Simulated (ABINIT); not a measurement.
**TePt in ABINIT: the effect of functional**

Crystal: TePt.

```
Pt Te
1.0
     1.98157    1.14406    6.66103
    -1.98157    1.14406    6.66103
     0.00000   -2.28812    6.66103
Pt Te
2 2
Direct
  0.12967 0.12967 0.12967
  0.87033 0.87033 0.87033
  0.40200 0.40200 0.40200
  0.59800 0.59800 0.59800
```

Alike in all runs:

```yaml
Program: ABINIT 10.8.3 (patched build)
Task: band structure
Potentials_or_basis: JTH PAW PBE v2.0
Cutoff: 517 eV
k_mesh: 8 × 8 × 8
Occupations: fermi-dirac, width 0.05 eV
Spin: no spin polarisation
```

```csv
functional,pressure (GPa)
LDA,?
PBEsol,1.4
BLYP,14.2
AM05,1.0
```

What does the run with functional LDA give?

Pressure -1.0 GPa.

Caveats: the PAW data sets were made with another functional, which shifts forces and pressure a little.

Run times: 4 timed runs behind this (inputs of 4 atoms) took 3.6 to 3.8 min of wall time each, on one thread of AMD EPYC 9R45 (Zen 5). The hosts were shared with other jobs, which can slow a run.
